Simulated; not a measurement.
Sn2Pt: the effect of functional

Crystal: Sn2Pt.

```
CELL_PARAMETERS angstrom
0.00000 3.23378 3.23378
3.23378 0.00000 3.23378
3.23378 3.23378 0.00000
ATOMIC_POSITIONS crystal
Pt 0.00000 0.00000 0.00000
Sn 0.75000 0.75000 0.75000
Sn 0.25000 0.25000 0.25000
```

The cell isn't the ideal one: volume scaled by 1.02.

Alike in all runs:

- Program: an electronic-structure code
- Task: single point
- Potentials or basis: all-electron LAPW, scalar-relativistic
- Cutoff: 241 eV (chosen from the basis error)
- Basis error allowed: 0.002 eV/atom
- k mesh: 7 × 7 × 7
- Occupations: fermi-dirac, width 0.05 eV
- Spin: no spin polarisation

**Question.** One run gave: pressure 0.9 GPa. Which functional did it use?
A. LDA
B. r2SCAN
C. PBEsol

**Answer.** B.

```csv
functional,pressure (GPa)
LDA,-3.0
PBEsol,-0.5
r2SCAN,0.9
```

Cost: 3 timed runs behind this (inputs of 3 atoms) took 6.2 to 9.3 s of wall time each, on 2 threads of AMD EPYC 7R43 (Zen 3). The hosts were shared with other jobs. The program was a development build.
